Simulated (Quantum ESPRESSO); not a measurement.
## YSn3 under changes of volume

One of the cells (25.961 Å³/atom); the others are scaled copies at fixed shape and fractional positions:

```
Sn Y
1.0
     4.70033    0.00000    0.00000
     0.00000    4.70033    0.00000
     0.00000    0.00000    4.70033
Sn Y
3 1
Direct
  0.00000 0.50000 0.50000
  0.50000 0.00000 0.50000
  0.50000 0.50000 0.00000
  0.00000 0.00000 0.00000
```

The cell is a database's computed one.

```yaml
Program: Quantum ESPRESSO 7.5
Functional: LDA
Potentials_or_basis: PseudoDojo 0.4 FR PBE standard
Cutoff: 980 eV
Density_cutoff: 3918 eV
k_mesh: 3 × 3 × 3
Occupations: fermi-dirac, width 0.05 eV
Spin: spin-orbit coupling, no magnetisation
```

```csv
volume (Å³/atom),energy over the lowest point (meV/atom),pressure (GPa)
24.404,0.00,-0.6
24.923,4.01,-2.0
25.442,?,?
25.961,24.55,-4.4
26.480,40.20,-5.4
27.000,58.89,-6.3
27.519,80.43,-7.1
```

Task: What does the run at 25.442 Å³/atom give?

Result: Energy over the lowest point 12.37 meV/atom; pressure -3.3 GPa.

Worked out: A Birch-Murnaghan fit of order 3 (a polynomial in V^(-2/3)) to the other rows has its minimum at 24.22 Å³/atom, just outside them, with B0 = V·E''(V) = 72 GPa and B' = 4.2. It gives 12.36 meV/atom at 25.442 Å³/atom, against the run's 12.37, and -dE/dV = -3.2 GPa, against -3.3.

Energies are extrapolated to zero smearing.

Caveats: all runs use coarse meshes; the potentials were made for another functional, which shifts forces and pressure.

Timing: 7 timed runs behind this (LDA single point with spin-orbit coupling; inputs of 4 atoms) needed 36 to 44 s of wall time each (median 39 s), on one thread of Intel Xeon 6985P-C (Granite Rapids). Launch command: `OMP_NUM_THREADS=1 pw.x -in pw.in > pw.out`. The hosts were shared, so the times are rough.
